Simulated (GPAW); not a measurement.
Te2Mo:

```xyz
6
Lattice="3.5182 0.0000 0.0000 -1.7591 3.0469 0.0000 0.0000 0.0000 13.9736" Properties=species:S:1:pos:R:3 pbc="T T T"
Te    1.7591    1.0156    5.2960
Te    0.0000    2.0312   12.2828
Te    1.7591    1.0156    1.6908
Te    0.0000    2.0312    8.6776
Mo    1.7591    1.0156   10.4802
Mo    0.0000    2.0312    3.4934
```

- Program: GPAW 26.7.0
- Task: relaxation of cell and atoms
- Functional: AM05
- Dispersion: D4
- Potentials or basis: PAW data sets generated in the run's folder for this functional
- Cutoff: 600 eV
- Basis: pw
- k mesh: 5 × 5 × 2
- Occupations: fermi-dirac, width 0.05 eV
- Spin: no spin polarisation

At the start: pressure -3.9 GPa; volume 24.96 Å³/atom.

Where does the relaxation end?

Over 12 steps the energy falls by 16.6 meV/atom and the volume is 23.25 Å³/atom (-6.8 %); space group P6_3/mmc (No. 194, to 0.05 Å).

Step by step:
```tsv
step	energy change (eV)	largest force (eV/Å)	pressure (GPa)	volume (Å³)
1	0.0000	0.2601	-3.89	149.79
2	-0.0176	0.1530	-3.28	149.14
3	-0.0517	0.2651	-0.73	146.36
4	-0.0569	0.2648	-0.59	145.93
5	-0.0889	0.0729	0.11	141.78
6	-0.0896	0.0322	-0.09	141.83
7	-0.0902	0.0018	-0.26	141.83
8	-0.0915	0.0454	-0.47	141.70
9	-0.0941	0.0975	-0.68	141.23
10	-0.0972	0.1165	-0.67	140.36
11	-0.0992	0.0727	-0.37	139.70
12	-0.0998	0.0132	-0.07	139.53
```

Final structure:
```
CELL_PARAMETERS angstrom
3.44814 0.00000 0.00000
-1.72407 2.98618 0.00000
0.00000 0.00000 13.55079
ATOMIC_POSITIONS crystal
Te 0.66667 0.33333 0.38324
Te 0.33333 0.66667 0.88324
Te 0.66667 0.33333 0.11676
Te 0.33333 0.66667 0.61676
Mo 0.66667 0.33333 0.75000
Mo 0.33333 0.66667 0.25000
```

Caveat: the k mesh is coarse; the real-space grid changes only in steps as the cell moves.

Timing: the AM05+D4 cell relaxation behind this (6 atoms in its input) took 5.1 min of wall time on one thread of AMD EPYC 9R45 (Zen 5). The host was shared, so the time is rough.
